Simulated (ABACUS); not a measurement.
## SrAlSi under changes of volume

One of the cells (24.919 Å³/atom); the others are scaled copies at fixed shape and fractional positions:

```
Sr Si Al
1.0
     4.24978    0.00000    0.00000
    -2.12489    3.68042    0.00000
     0.00000    0.00000    4.77950
Sr Si Al
1 1 1
Cartesian
  0.0000 0.0000 0.0000
  0.0000 2.4536 2.3897
  2.1249 1.2268 2.3897
```

Measurements of this composition are mostly on another form, of space group No. 191.

| Item | Value |
| --- | --- |
| Program | ABACUS 3.10.1 |
| Functional | PBE |
| Potentials or basis | PseudoDojo NC SR 0.4.1 PBE standard |
| Cutoff | 925 eV |
| Density cutoff | 3701 eV |
| Basis | plane waves |
| k mesh | 7 × 7 × 6 |
| Occupations | fermi-dirac, width 0.05 eV |
| Spin | no spin polarisation |

```tsv
volume (Å³/atom)	energy over the lowest point (meV/atom)	pressure (GPa)
23.424	19.83	4.2
23.922	?	?
24.420	2.56	1.4
24.919	0.00	0.2
25.417	0.97	-0.8
25.915	5.11	-1.8
26.414	12.10	-2.7
```

**Question.** What does the run at 23.922 Å³/atom give?

**Answer.** Energy over the lowest point 9.02 meV/atom; pressure 2.7 GPa.

Worked out: A Birch-Murnaghan fit of order 3 (a polynomial in V^(-2/3)) to the other rows has its minimum at 25.02 Å³/atom with B0 = V·E''(V) = 56 GPa and B' = 4.3 at fixed shape and positions, which overstates the stiffness. It gives 9.02 meV/atom at 23.922 Å³/atom, against the run's 9.02, and -dE/dV = 2.8 GPa, against 2.7.

Energies are extrapolated to zero smearing.

Time and hardware: 7 timed runs behind this (PBE equation of state; inputs of 3 atoms) took 14 to 16 s of wall time each (median 15 s), on 4 MPI ranks of Intel Xeon Platinum 8259CL (Skylake/Cascade Lake). Launch command: `OMP_NUM_THREADS=1 mpirun -np 4 abacus > log`. The hosts were shared with other jobs, which can slow a run.
